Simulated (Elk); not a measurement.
## Deep levels in PrMg

```xyz
2
Lattice="3.9185 0.0000 0.0000 0.0000 3.9185 0.0000 0.0000 0.0000 3.9185" Properties=species:S:1:pos:R:3 pbc="T T T"
Pr    1.9592    1.9592    1.9592
Mg    0.0000    0.0000    0.0000
```

Atoms are numbered in the order listed.

The cell is the one relaxed in the Materials Project (mp-1548), not relaxed further here; entries there can be hypothetical.

Where the f shell is localised, expect the real compound to differ from this run without U.

Runs of this kind can end on a higher state of the open shell or of the magnetic order, so this needn't be the ground state of the method.

Computed with DFT, PBE, all-electron APW+lo, Dirac cores, scalar-relativistic bands in Elk 11.2.3 with local patches.

Numerical set-up: a Γ-centred 7×7×7 k mesh, Fermi–Dirac smearing of 0.0816 eV, R·Kmax = 8 on the mean sphere radius, lmax = 10, spin-polarised from start moments Pr1 up, ending with a cell moment of 2.81 μB; Elk's stock basis has no local orbital for empty d or f shells, so empty levels can lie too high; no run of a second program bears this one out, and levels, gaps and moments can depend on Elk's basis and start.

Levels are Kohn–Sham eigenvalues in eV below the Fermi level. Cores are solved by the Dirac equation on point nuclei, without Breit or QED terms; the bands are scalar-relativistic. These are initial-state values: measured binding energies are usually larger (except deep s levels of the heaviest atoms), while splittings and shifts carry over better.

Mg2 (sphere radius 2.20 bohr, 10.50 e inside): 1s 1255.02

(1) List the core levels of Pr1.

(2) What are the spin–orbit splittings of the core shells of Pr1?

## Answers

(1) 1s 41778.5, 2s 6717.3, 2p1/2 6348.0, 2p3/2 5865.8, 3s 1448.94, 3p1/2 1291.99, 3p3/2 1196.46, 3d3/2 922.76, 3d5/2 902.17, 4s 287.21, 4p1/2 228.43, 4p3/2 207.78, 4d3/2 111.24, 4d5/2 107.60.

(2) 2p 482.2 eV, 3p 95.5 eV, 3d 20.6 eV, 4p 20.7 eV, 4d 3.6 eV.

The Elk run behind this (2 atoms in its input) took 2.6 min on one thread (processor not recorded).
